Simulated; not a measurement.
Relaxation: LuSi₂Rh₂

The input file (plane waves):

```yaml
crystal:
  lattice:
    - [0.0, 4.022825, 0.0]
    - [4.022825, 0.0, 0.0]
    - [2.011413, 2.011413, -4.936875]
  atoms:
    - { symbol: Si, position: [0.362, 0.362, 0.276] }
    - { symbol: Si, position: [0.638, 0.638, 0.724] }
    - { symbol: Lu, position: [0.0, 0.0, 0.0] }
    - { symbol: Rh, position: [0.75, 0.25, 0.5] }
    - { symbol: Rh, position: [0.25, 0.75, 0.5] }
  symmetry: { tolerance: 0.0003 }
kpoints:
  mp_grid: { grid: [7, 7, 7], shift: [0, 0, 0] }
magnetization:
  spin_polarized: false
scf:
  occupations: { method: fermi_dirac }
  lower_state_search: "off"
hamiltonian:
  pseudopotentials: { kind: paw }
  xc: pbe
basis:
  ecutwfc: 420
  fft_grid_basis: typed
relax:
  max_steps: 80
  cell: { p_target: 0.0 }
output:
  forces: true
  stress: true
  eigenvalues: true
  bader: true
  populations: true
  elf: true
  write_potential: true
  volumetric_format: npy
  dos:
    e_range: [-12, 8]
    de: 0.05
    projected: { site_lists: { Lu: [Lu], Rh: [Rh], Si: [Si] } }
checkpoint:
  read: saved_state
```

Launch command:

```bash
dft run input.yaml --threads 2 --pin off --max-ram 2560MiB --backend cpu --events-out ev --progress --plain --runs-dir out
```

Origin of the cell: a database entry, scaled a little.

The smearing width isn't typed, so it takes its default of 0.1 eV.

The saved state is a converged single point of the same cell.

Steps («new basis» is an SCF on plane waves selected anew at the same cell):

```tsv
step	ΔF (meV/atom)	max force component (eV/Å)	P (GPa)	volume (Å³)	SCF iterations	step was
1	0.0	3.197	9.32	79.89	7	accepted
2	-116.1	0.353	4.26	78.78	8	accepted
3	-119.5	0.107	-1.98	81.71	8	accepted
4	-121.3	0.071	-0.08	80.59	7	accepted
5	-121.3	0.003	0.01	80.60	6	accepted
6	-121.4	0.003	0.00	80.60	7	new basis
```

The starting structure.

Space group I4/mmm (No. 139); the run's cell has a = 4.023 Å, b = 4.023 Å, c = 5.698 Å, α = 69.33°, β = 69.33°, γ = 90.00°. Shortest distances: Rh–Si 2.30 Å, Si–Si 2.73 Å, Rh–Rh 2.84 Å, Lu–Si 3.15 Å, Lu–Rh 3.18 Å.

After:

Space group I4/mmm (No. 139); the run's cell has a = 4.036 Å, b = 4.036 Å, c = 5.712 Å, α = 69.31°, β = 69.31°, γ = 90.00°. Shortest distances: Si–Si 2.38 Å, Rh–Si 2.39 Å, Rh–Rh 2.85 Å, Lu–Si 3.09 Å, Lu–Rh 3.19 Å.

```yaml
crystal:
  lattice:
    - [0.00000, 4.03614, 0.00000]
    - [4.03614, 0.00000, 0.00000]
    - [2.01807, 2.01807, -4.94749]
  atoms:
    - { symbol: Si, position: [0.37951, 0.37951, 0.24099] }
    - { symbol: Si, position: [0.62049, 0.62049, 0.75901] }
    - { symbol: Lu, position: [0.00000, 0.00000, 0.00000] }
    - { symbol: Rh, position: [0.75000, 0.25000, 0.50000] }
    - { symbol: Rh, position: [0.25000, 0.75000, 0.50000] }
```

```
Free energy lowered by                                                                 : 121.4 meV/atom
Volume change                                                                          : 0.88 %
Final pressure                                                                         : 0.00 GPa
Relaxation steps listed                                                                : 6
Formation energy (elements under the same functional, gases as molecules, uncorrected) : -1.072 eV/atom
```

Caveats: no moments, though an odd count or open d shells may carry them; no spin-orbit coupling, though heavy elements are present; the database entry stands far from equilibrium and may be faulty; the relaxation held the start's symmetry, so the end may be a saddle point.

Time: 66 s of wall time on 2 CPU thread(s) of a shared host, from a saved density.
